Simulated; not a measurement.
Ba2NF:

```
Ba F N
1.0
     2.01082    1.16095    6.67510
    -2.01082    1.16095    6.67510
     0.00000   -2.32190    6.67510
Ba F N
2 1 1
Direct
  0.24236 0.24236 0.24236
  0.75764 0.75764 0.75764
  0.00000 0.00000 0.00000
  0.50000 0.50000 0.50000
```

The cell comes from a database or a generator and needn't be the stable form of this composition.

Base run:

```yaml
Program: an electronic-structure code
Functional: r2SCAN0
Potentials_or_basis: built-in PAW
Cutoff: "500 eV (not typed: the program's choice for these potentials)"
k_mesh: 5 × 5 × 5
Occupations: fermi-dirac, width 0.05 eV
Spin: no spin polarisation
```

Its results: band gap on the k mesh 2.95 eV, indirect (least direct gap 3.01 eV); pressure -1.8 GPa; largest force 0.248 eV/Å.

Q: The run is repeated on the same cell with these changes: functional from r2SCAN0 to LDA; cutoff from 500 eV (not typed: the program's choice for these potentials) to 420 eV (not typed: the program's choice for these potentials). What comes out?

A: Band gap on the k mesh 1.09 eV, indirect (least direct gap 1.16 eV); pressure -4.7 GPa; largest force 0.221 eV/Å.

r2SCAN0 gives the wider gap, since exact exchange removes part of the self-interaction.

Caveats: odd divisions of the mesh miss points on the zone boundary, where band edges often lie, so the gap on the mesh can be too wide; spin-orbit coupling is left out, which moves the levels of the heavy elements; the PAW data sets come from PBE, with cores solved anew for the run's functional, which leaves a small shift of forces and pressure; the density of states is complete only up to the lowest level of the last band computed; the thresholds are loose for stress (some runs).

A k mesh can miss the band edges.

Of two timed runs behind this (inputs of 4 atoms), the shorter took 2.5 s of wall time and the longer 68 s, on 2 threads of Intel Xeon 6975P-C (Granite Rapids). Launch command: `dft run input.yaml --threads 2 --pin off --max-ram 5632MiB --backend cpu --events-out ev --progress --plain --runs-dir out`. The hosts were shared, and the program was a development build.
